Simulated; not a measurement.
**TlI: distorted cells**

Method: DFT PBE, scalar-relativistic, plane waves, PAW.

Settings: cutoff 420 eV, Γ-centred mesh 6×6×6 on the computed 4-atom cell, Gaussian smearing of 0.02 eV; no spin polarisation.

Reference cell:

```
CELL_PARAMETERS angstrom
2.29100 -6.46000 0.00000
2.29100 6.46000 0.00000
0.00000 0.00000 5.25100
ATOMIC_POSITIONS crystal
Tl 0.60800 0.39200 0.25000
Tl 0.39200 0.60800 0.75000
I 0.86670 0.13330 0.25000
I 0.13330 0.86670 0.75000
```

Each variant moves atoms of this cell by the vectors given, if any (Å), and then applies a symmetric strain (tensor components, Cartesian axes). The reference cell isn't relaxed at this level. Energies are per atom at zero smearing, counted from the lowest variant. Pressure is positive in compression.

1. strain (xx yy zz yz xz xy, %) 0.17 1.41 9.79 0.00 0.00 0.00; moves: Tl1 (0.000, -0.035, 0.000); Tl2 (0.000, 0.035, 0.000); I3 (0.000, -0.024, 0.000); I4 (0.000, 0.024, 0.000)
2. strain (xx yy zz yz xz xy, %) 1.99 1.88 -1.07 0.00 0.00 0.00; moves: Tl1 (0.000, 0.190, 0.000); Tl2 (0.000, -0.190, 0.000); I3 (0.000, -0.095, 0.000); I4 (0.000, 0.095, 0.000)
3. strain (xx yy zz yz xz xy, %) 1.32 2.44 0.57 0.00 0.00 0.00; moves: Tl1 (0.000, -0.260, 0.000); Tl2 (0.000, 0.260, 0.000); I3 (0.000, -0.239, 0.000); I4 (0.000, 0.239, 0.000)

```csv
variant,ΔE (meV/atom),P (GPa),largest force (eV/Å),gap on mesh (eV),space group
1,0.0,-0.55,0.06,2.29,Cmcm
2,?,?,?,?,?
3,8.2,0.82,0.24,1.96,Cmcm
```

Problem. Give the withheld rows.

Solution.
| variant | ΔE (meV/atom) | P (GPa) | largest force (eV/Å) | gap on mesh (eV) | space group |
| --- | --- | --- | --- | --- | --- |
| 2 | 20.4 | 0.67 | 0.31 | 1.97 | Cmcm |

Spin-orbit coupling is left out, which matters for the bands of heavy elements.

Cost: 3 timed runs behind this (PBE single point; inputs of 4 atoms) took 33 to 70 s of wall time each, on one thread (processor not recorded). Launch command: `dft run input.yaml --threads 1 --pin off --max-ram 1331MiB --backend cpu --events-out ev --progress --plain --runs-dir out`. The program was a development build.
